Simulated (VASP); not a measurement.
Wanted: the native input for a VASP 6.6.1 run.

```yaml
Task: single point
Functional: PBEsol
Potentials_or_basis: VASP PAW PBE potentials, release 64 (Cs_sv, O)
Cutoff: 520 eV
k_mesh: 6 × 6 × 6
Occupations: gaussian, width 0.1 eV
Spin: no spin polarisation
Dipole_correction: no
Further_INCAR_settings: ALGO = Normal; EDIFF = 1e-07; NBANDS = 19
```

The structure of Cs2O lies in POSCAR:

```
Cs2O
1.0
    2.1279991083      1.2286008580      6.3300000000
   -2.1279991083      1.2286008580      6.3300000000
    0.0000000000     -2.4572017160      6.3300000000
Cs O
2 1
Direct
    0.2560000000      0.2560000000      0.2560000000
    0.7440000000      0.7440000000      0.7440000000
    0.0000000000      0.0000000000      0.0000000000
```

These files were run (other wordings do the same):

INCAR

```
  PREC = Accurate
  ENCUT = 520
  EDIFF = 1E-7
  ISMEAR = 0
  SIGMA = 0.1
  LREAL = F
  LASPH = T
  NELM = 100
  ALGO = Normal
  ISIF = 2
  LWAVE = F
  LCHARG = T
  GGA = PS
  LELF = T
  LVHAR = T
  NBANDS = 19
```

KPOINTS

```
regular mesh
0
Gamma
  6 6 6
```

Potentials or basis: VASP PAW PBE potentials, release 64 (Cs_sv, O).

The run is started by

```console
$ cat potpaw_PBE.64/Cs_sv/POTCAR potpaw_PBE.64/O/POTCAR > POTCAR
$ mpirun -np 1 vasp_std > vasp.out
```

Results of the run:

| Item | Value |
| --- | --- |
| Pressure | -0.6 GPa |
| Largest force | 0.112 eV/Å |
| Band gap on the k mesh | 1.05 eV, indirect (least direct gap 1.68 eV) |

Caveat: the PAW data sets were made with another functional, which shifts forces and pressure a little; spin-orbit coupling is left out, which moves the levels of the heavy elements.

Run time: 2 min on 1 thread of Intel(R) Xeon(R) 6975P-C (Granite Rapids), on a shared host, peak memory 0.4 GiB.
